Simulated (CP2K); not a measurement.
Here is a CP2K 2026.2 calculation.

File al2o3_charges.inp:

```
&GLOBAL
  PROJECT al2o3_charges
  RUN_TYPE ENERGY_FORCE
  PRINT_LEVEL LOW
&END GLOBAL
&FORCE_EVAL
  METHOD QS
  STRESS_TENSOR ANALYTICAL
  &DFT
    BASIS_SET_FILE_NAME BASIS_MOLOPT_UZH
    POTENTIAL_FILE_NAME POTENTIAL_UZH
    &MGRID
      CUTOFF 850
      REL_CUTOFF 60
      NGRIDS 4
    &END MGRID
    &QS
      METHOD GPW
      EPS_DEFAULT 1.0E-9
    &END QS
    &KPOINTS
      SCHEME MONKHORST-PACK 5 5 5
      GAMMA_CENTERED T
      SYMMETRY T
      SYMMETRY_BACKEND SPGLIB
    &END KPOINTS
    &SCF
      SCF_GUESS ATOMIC
      EPS_SCF 1.0E-6
      MAX_SCF 100
      ADDED_MOS 26
      CHOLESKY OFF
      EPS_EIGVAL 1.0E-7
      &DIAGONALIZATION ON
        ALGORITHM STANDARD
      &END DIAGONALIZATION
      &MIXING ON
        METHOD BROYDEN_MIXING
        ALPHA 0.4
        BETA 1.5
        NBUFFER 8
      &END MIXING
      &SMEAR ON
        METHOD FERMI_DIRAC
        ELECTRONIC_TEMPERATURE [K] 580.226
      &END SMEAR
    &END SCF
    &XC
      &XC_FUNCTIONAL PBE
      &END XC_FUNCTIONAL
    &END XC
    &PRINT
      &KPOINTS ON
      &END KPOINTS
      &MULLIKEN ON
      &END MULLIKEN
      &MO ON
        ENERGIES T
        OCCUPATION_NUMBERS T
        &EACH
          QS_SCF 0
        &END EACH
        ADD_LAST NUMERIC
      &END MO
      &LOWDIN ON
      &END LOWDIN
      &HIRSHFELD ON
        SHAPE_FUNCTION GAUSSIAN
      &END HIRSHFELD
      &VORONOI ON
        VORONOI_RADII UNITY
      &END VORONOI
    &END PRINT
  &END DFT
  &SUBSYS
    &CELL
      A 5.0680094597 0.0000000000 0.0000000000
      B 2.5941134150 4.6829003358 0.0000000000
      C -1.7791289003 -1.2736053008 4.4353290771
      PERIODIC XYZ
    &END CELL
    &COORD
      SCALED
      Al  0.0526304300 0.2905637000 0.6140655200
      Al  0.9015452100 0.7496307600 0.3531502400
      Al  0.2620763700 0.0596424300 0.0904191000
      Al  0.7690549900 0.8330937700 0.8937849700
      O   0.1835591300 0.3825063200 0.3443681200
      O   0.9991770000 0.9513659200 0.2256709700
      O   0.6600316600 0.8228509100 0.1817921100
      O   0.7790522200 0.6401240100 0.6655817900
      O   0.9709038400 0.0737578300 0.7736664700
      O   0.4219691600 0.1964643400 0.8575007000
    &END COORD
    &KIND Al
      BASIS_SET DZVP-MOLOPT-PBE-GTH-q3
      POTENTIAL GTH-PBE-q3
    &END KIND
    &KIND O
      BASIS_SET DZVP-MOLOPT-PBE-GTH-q6
      POTENTIAL GTH-PBE-q6
    &END KIND
    &PRINT
      &ATOMIC_COORDINATES ON
      &END ATOMIC_COORDINATES
      &CELL ON
      &END CELL
    &END PRINT
  &END SUBSYS
  &PRINT
    &FORCES ON
    &END FORCES
    &STRESS_TENSOR ON
    &END STRESS_TENSOR
  &END PRINT
&END FORCE_EVAL
```

Potentials or basis: POTENTIAL_UZH Al GTH-PBE-q3, O GTH-PBE-q6; DZVP-MOLOPT-PBE-GTH basis.

Launch:

```sh
$ OMP_NUM_THREADS=1 cp2k.psmp -i al2o3_charges.inp -o al2o3_charges.out
```

(1) What does it give for the Mulliken charges?

(2) What does it give for the Hirshfeld charges?

(3) What does it give for the largest force?

(4) Predict the band gap on the k mesh.

(5) Predict the Voronoi charges.

Results:

(1) Al +1.37, +0.96, +1.35, +0.82; O -0.90, -1.00, -0.40, -0.39, -0.97, -0.84 e.

(2) Al +0.68, +0.61, +0.66, +0.58; O -0.44, -0.43, -0.33, -0.35, -0.47, -0.53 e.

(3) 55.479 eV/Å.

(4) 3.34 eV, direct.

(5) Al +1.61, +1.57, +1.60, +1.51; O -1.07, -1.09, -0.95, -0.97, -1.11 e.

Caveat: the cell as given lies far from equilibrium; the basis of atomic orbitals isn't converged, which shifts pressures, moduli and gaps; forces of over 1 eV/Å show positions far from the minimum, so gaps and moduli don't describe the material at rest.

Cost: the CP2K run behind this (10 atoms in its input) took 2.5 min of wall time on one thread of Arm Neoverse V1. The host was shared, so the time is rough.
